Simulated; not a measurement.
## SnPt3: a fit and a missing row

SnPt3, Pm-3m, a = 4.006 Å. The structure is a COD entry; whether it is the stable form wasn't checked. The program: PBEsol, PAW, 420 eV, Γ-centred 10×10×10 mesh on 4 atoms, Gaussian smearing 0.10 eV; no spin polarisation. Symmetry fixes shape and atoms, so the cell is only scaled; pressure is positive in compression.

| V (Å³/atom) | P (GPa) |
| --- | --- |
| 14.147 | 41.16 |
| 14.630 | 27.80 |
| 15.112 | 16.73 |
| 15.594 | 7.56 |
| 16.077 | -0.03 |
| 16.559 | ? |
| 17.041 | -11.45 |
| 17.684 | -16.92 |

**Question.** Take V0 = 16.077 Å³/atom, count pressures from its P0 = -0.03 GPa, fit the third-order Birch–Murnaghan form to the other rows, and predict the missing pressure.

**Answer.** With the Eulerian strain f = ½[(V0/V)^(2/3) − 1] and y = (P − P0)/[3f(1 + 2f)^(5/2)], the form is the line y = B0 + 1.5 B0 (B0′ − 4) f. Rows (f, y): 0.04450, 249.3; 0.03245, 244.3; 0.02107, 239.2; 0.01027, 234.1; -0.01904, 220.3; -0.03077, 214.5. Means f = 0.009747, y = 233.62; Σ(Δf)² = 0.004322, ΣΔfΔy = 2.009; the slope is their ratio. y = 229.1 + 464.8 f GPa, so B0 = 229.1 GPa and B0′ = 4 + 2 × (464.8)/(3 × 229.1) = 5.35. At V = 16.559, f = -0.00975, y = 224.57 and P = -6.28 GPa. The run gave -6.29 GPa, so the fit is 0.01 GPa too high, within the rms miss on the fitted rows (0.04 GPa).

Spin–orbit coupling is left out, which can shift energies with elements as heavy as these.

Wall times with 4 atoms in the input, where recorded: PBEsol single point (7 runs), 12 to 20 s each; PBEsol cell relaxation, 69 s. They ran on one thread of Intel Xeon at 2.5 GHz (Skylake/Cascade Lake). Launch command: `dft run input.yaml --threads 1 --pin off --max-ram 2560MiB --backend cpu --events-out ev --progress --plain --runs-dir out`. This isn't a like-for-like benchmark. The hosts were shared, and the program was a development build.
